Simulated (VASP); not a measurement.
# Mg3Sb2 (P-3m1) in VASP: further runs, part 3 of 3

VASP 6.6.1. Earlier steps stand in the parts before.

## 5. Band structure, PBE

Contents of INCAR:

```
PREC = Accurate ; ENCUT = 600
EDIFF = 1E-6 ; ISMEAR = -1
SIGMA = 0.05 ; LREAL = False
LASPH = True ; NELM = 80
ALGO = Normal ; ISIF = 2
LWAVE = False ; LCHARG = False
GGA = PE ; NBANDS = 38
```

Contents of KPOINTS:

```
Automatic mesh
0
Gamma
  7 7 4
```

Contents of POSCAR:

```
Mg3Sb2
1.0
    4.5820000000      0.0000000000      0.0000000000
   -2.2910000000      3.9681284001      0.0000000000
    0.0000000000      0.0000000000      7.2440000000
Sb Mg
2 3
Direct
    0.6666666667      0.3333333333      0.7650000000
    0.3333333333      0.6666666667      0.2350000000
    0.0000000000      0.0000000000      0.0000000000
    0.6666666667      0.3333333333      0.3700000000
    0.3333333333      0.6666666667      0.6300000000
```

Contents of KPOINTS_OPT:

```
path GMKGALHA,LM,KH
20
line-mode
reciprocal
 0.0000000000  0.0000000000  0.0000000000  G
 0.5000000000  0.0000000000  0.0000000000  M

 0.5000000000  0.0000000000  0.0000000000  M
 0.3333333333  0.3333333333  0.0000000000  K

 0.3333333333  0.3333333333  0.0000000000  K
 0.0000000000  0.0000000000  0.0000000000  G

 0.0000000000  0.0000000000  0.0000000000  G
 0.0000000000  0.0000000000  0.5000000000  A

 0.0000000000  0.0000000000  0.5000000000  A
 0.5000000000  0.0000000000  0.5000000000  L

 0.5000000000  0.0000000000  0.5000000000  L
 0.3333333333  0.3333333333  0.5000000000  H

 0.3333333333  0.3333333333  0.5000000000  H
 0.0000000000  0.0000000000  0.5000000000  A

 0.5000000000  0.0000000000  0.5000000000  L
 0.5000000000  0.0000000000  0.0000000000  M

 0.3333333333  0.3333333333  0.0000000000  K
 0.3333333333  0.3333333333  0.5000000000  H
```

Potentials or basis: VASP PAW PBE potentials, release 64 (Sb_d_GW, Mg_sv_GW).

Launch:

```sh
$ cat potpaw_PBE.64/Sb_d_GW/POTCAR potpaw_PBE.64/Mg_sv_GW/POTCAR > POTCAR
$ mpirun -np 1 vasp_std > vasp.out
```

OUTCAR:

```text
PREC = Accurate
   ENCUT = 600
   EDIFF = 1E-6
   ISMEAR = -1
   LREAL = False
   LASPH = True
   NELM = 80
   ISIF = 2
   GGA = PE

 ion  position               nearest neighbor table
   1  0.667  0.333  0.765-   5 2.82   5 2.82   5 2.82   4 2.86
   2  0.333  0.667  0.235-   4 2.82   4 2.82   4 2.82   5 2.86
   3  0.000  0.000  0.000-
   4  0.667  0.333  0.370-   2 2.82   2 2.82   2 2.82   1 2.86
   5  0.333  0.667  0.630-   1 2.82   1 2.82   1 2.82   2 2.86

  LATTYP: Found a hexagonal cell.
 ALAT       =     4.5820000000
 C/A-ratio  =     1.5809690092

  Lattice vectors:

 A1 = (   4.5820000000,   0.0000000000,   0.0000000000)
 A2 = (  -2.2910000000,   3.9681284001,   0.0000000000)
 A3 = (   0.0000000000,   0.0000000000,   7.2440000000)

Analysis of symmetry for initial positions (statically):
=====================================================================
 Subroutine PRICEL returns:
 Original cell was already a primitive cell.

 Routine SETGRP: Setting up the symmetry group for a
 hexagonal supercell.

 Subroutine GETGRP returns: Found 12 space group operations
 (whereof 12 operations were pure point group operations)
[... 174 lines left out ...]
 cond. band min:       4.0563114760   @ k =   0.0000   0.4286   0.2500
 fundamental gap:      0.3558775022
 Fermi energy:         3.8328574733

 k-point     1 :       0.0000    0.0000    0.0000
  band No.  band energies     occupation
      1     -73.2416      2.00000
      2     -72.4475      2.00000
      3     -72.4464      2.00000
      4     -39.9992      2.00000
      5     -39.9940      2.00000
      6     -39.9940      2.00000
[... 973 lines left out ...]
     37       9.5774      0.00000
     38       9.7431      0.00000

 [... further k-points ...]

------------------------ aborting loop because EDIFF is reached ----------------------------------------

  FORCE on cell =-STRESS in cart. coord.  units (eV):
  Direction    XX          YY          ZZ          XY          YZ          ZX
  --------------------------------------------------------------------------------------
  -------------------------------------------------------------------------------------
  Total        0.3070091      0.3070091      0.8783177      0.0000000      0.0000000     -0.0000000
  in kB        3.7345876      3.7345876     10.6842234      0.0000000      0.0000000     -0.0000000
  external PRESSURE =       6.0511329 kB  Pullay stress =       0.0000000 kB

 VOLUME and BASIS-vectors are now :
 -----------------------------------------------------------------------------
  energy-cutoff  :      600.00
  volume of cell :      131.71
      direct lattice vectors                 reciprocal lattice vectors
     4.582000000  0.000000000  0.000000000     0.218245308  0.126003987  0.000000000
    -2.291000000  3.968128400  0.000000000     0.000000000  0.252007974  0.000000000
     0.000000000  0.000000000  7.244000000     0.000000000  0.000000000  0.138045279

 POSITION                                       TOTAL-FORCE (eV/Angst)
 -----------------------------------------------------------------------------------
      2.29100      1.32271      5.54166        -0.000000      0.000000      0.485011
     -0.00000      2.64542      1.70234        -0.000000      0.000000     -0.485011
      0.00000      0.00000      0.00000        -0.000000      0.000000     -0.000000
      2.29100      1.32271      2.68028         0.000000      0.000000     -0.151871
     -0.00000      2.64542      4.56372         0.000000     -0.000000      0.151871
 -----------------------------------------------------------------------------------
    total drift:                                0.000000     -0.000000      0.000000

  FREE ENERGIE OF THE ION-ELECTRON SYSTEM (eV)
  ---------------------------------------------------
  free  energy   TOTEN  =       -57.1169904322 eV

  energy  without entropy=      -57.1165654926  energy(sigma->0) =      -57.11677796
```

OSZICAR:

```text
N       E                     dE             d eps       ncg     rms          rms(c)
DAV:   1     0.889663125382E+03    0.88966E+03   -0.28567E+04  3488   0.136E+04
DAV:   2     0.146019569797E+03   -0.74364E+03   -0.72514E+03  3960   0.231E+03
DAV:   3    -0.374996365061E+02   -0.18352E+03   -0.18103E+03  4240   0.599E+02
DAV:   4    -0.578567472630E+02   -0.20357E+02   -0.20304E+02  4256   0.192E+02
DAV:   5    -0.588752243312E+02   -0.10185E+01   -0.10179E+01  4096   0.388E+01    0.545E+01
DAV:   6    -0.572329173665E+02    0.16423E+01   -0.51488E+00  4160   0.349E+01    0.283E+01
DAV:   7    -0.571311999325E+02    0.10172E+00   -0.12515E+00  3992   0.155E+01    0.548E+00
DAV:   8    -0.571137291484E+02    0.17471E-01   -0.23273E-01  4008   0.785E+00    0.982E-01
DAV:   9    -0.571162157615E+02   -0.24866E-02   -0.14262E-02  4032   0.152E+00    0.248E-01
DAV:  10    -0.571167183682E+02   -0.50261E-03   -0.29410E-03  4000   0.964E-01    0.123E-01
[... 78 further cycles ...]
DAV:   3     0.105109011281E+05   -0.21964E+04     1824
DAV:   4     0.102632986627E+05   -0.24760E+03     1824
DAV:   5     0.102514023693E+05   -0.11896E+02     1712
DAV:   6     0.102496812722E+05   -0.17211E+01     1824
DAV:   7     0.102496212330E+05   -0.60039E-01     1704
DAV:   8     0.102496135839E+05   -0.76491E-02     1824
DAV:   9     0.102496132769E+05   -0.30697E-03     1776
DAV:  10     0.102496132527E+05   -0.24209E-04     1640
DAV:  11     0.102496132513E+05   -0.13963E-05      976
DAV:  12     0.102496132511E+05   -0.23007E-06      744
```

It took 14 min on 1 thread of Intel Xeon Platinum 8488C (Sapphire Rapids), shared host; peak memory 0.44 GiB.

Results:

```yaml
Free_energy: -57.1170 eV
Pressure: 0.6 GPa
Largest_force: 0.485 eV/Å
Band_gap_on_the_k_mesh: 0.36 eV, indirect (least direct gap 1.16 eV)
Band_gap_along_the_path: 0.29 eV, indirect (least direct gap 1.16 eV)
```

Forces on the atoms (eV/Å):
```
Sb   0.000  0.000  0.485
Sb   0.000  0.000 -0.485
Mg   0.000  0.000  0.000
Mg   0.000  0.000 -0.152
Mg   0.000  0.000  0.152
```

Levels at the corners of the path, in eV from the valence-band top:
| point | band 27 | band 28 | band 29 | band 30 | band 31 | band 32 | band 33 | band 34 |
| --- | --- | --- | --- | --- | --- | --- | --- | --- |
| Γ | -1.03 | -0.31 | -0.31 | 0.00 | 1.16 | 1.34 | 3.16 | 3.16 |
| M | -3.13 | -2.20 | -2.16 | -0.82 | 0.56 | 2.07 | 2.14 | 2.91 |
| M | -3.13 | -2.20 | -2.16 | -0.82 | 0.56 | 2.07 | 2.14 | 2.91 |
| K | -3.50 | -2.46 | -2.46 | -2.42 | 0.29 | 4.25 | 4.51 | 4.51 |
| K | -3.50 | -2.46 | -2.46 | -2.42 | 0.29 | 4.25 | 4.51 | 4.51 |
| Γ | -1.03 | -0.31 | -0.31 | 0.00 | 1.16 | 1.34 | 3.16 | 3.16 |
| Γ | -1.03 | -0.31 | -0.31 | 0.00 | 1.16 | 1.34 | 3.16 | 3.16 |
| A | -0.77 | -0.77 | -0.60 | -0.60 | 1.88 | 1.96 | 2.85 | 2.85 |
| A | -0.77 | -0.77 | -0.60 | -0.60 | 1.88 | 1.96 | 2.85 | 2.85 |
| L | -1.67 | -1.64 | -1.60 | -1.46 | 0.51 | 1.43 | 1.85 | 2.40 |
| L | -1.67 | -1.64 | -1.60 | -1.46 | 0.51 | 1.43 | 1.85 | 2.40 |
| H | -3.80 | -3.29 | -0.94 | -0.94 | 1.96 | 1.96 | 2.49 | 2.67 |
| H | -3.80 | -3.29 | -0.94 | -0.94 | 1.96 | 1.96 | 2.49 | 2.67 |
| A | -0.77 | -0.77 | -0.60 | -0.60 | 1.88 | 1.96 | 2.85 | 2.85 |
| L | -1.67 | -1.64 | -1.60 | -1.46 | 0.51 | 1.43 | 1.85 | 2.40 |
| M | -3.13 | -2.20 | -2.16 | -0.82 | 0.56 | 2.07 | 2.14 | 2.91 |
| K | -3.50 | -2.46 | -2.46 | -2.42 | 0.29 | 4.25 | 4.51 | 4.51 |
| H | -3.80 | -3.29 | -0.94 | -0.94 | 1.96 | 1.96 | 2.49 | 2.67 |

Caveat: spin-orbit coupling is left out, which moves the levels of the heavy elements.

## 6. The runs side by side

| level | potentials or basis | cutoff (eV) | gap on the mesh (eV) |
| --- | --- | --- | --- |
| PW91 | VASP PAW PBE potentials, release 64 (Sb, Mg) | 520 | 0.37 |
| PBE | VASP PAW PBE potentials, release 64 (Sb, Mg) | 500 | 0.34 |
| PBE | VASP PAW PBE potentials, release 64 (Sb, Mg_pv) | 520 | 0.35 |
| PBE | VASP PAW PBE potentials, release 64 (Sb_d_GW, Mg_sv_GW) | 600 | 0.36 |

Alike in all rows: task band structure; no spin polarisation; cell as given; k mesh 7 × 7 × 4; smearing fermi-dirac 0.05 eV.

Caveats: spin-orbit coupling is left out, which moves the levels of the heavy elements; the PAW data sets were made with another functional, which shifts forces and pressure a little (some runs).

Total energies depend on the potentials used, so only differences within one code and one set of settings carry meaning.
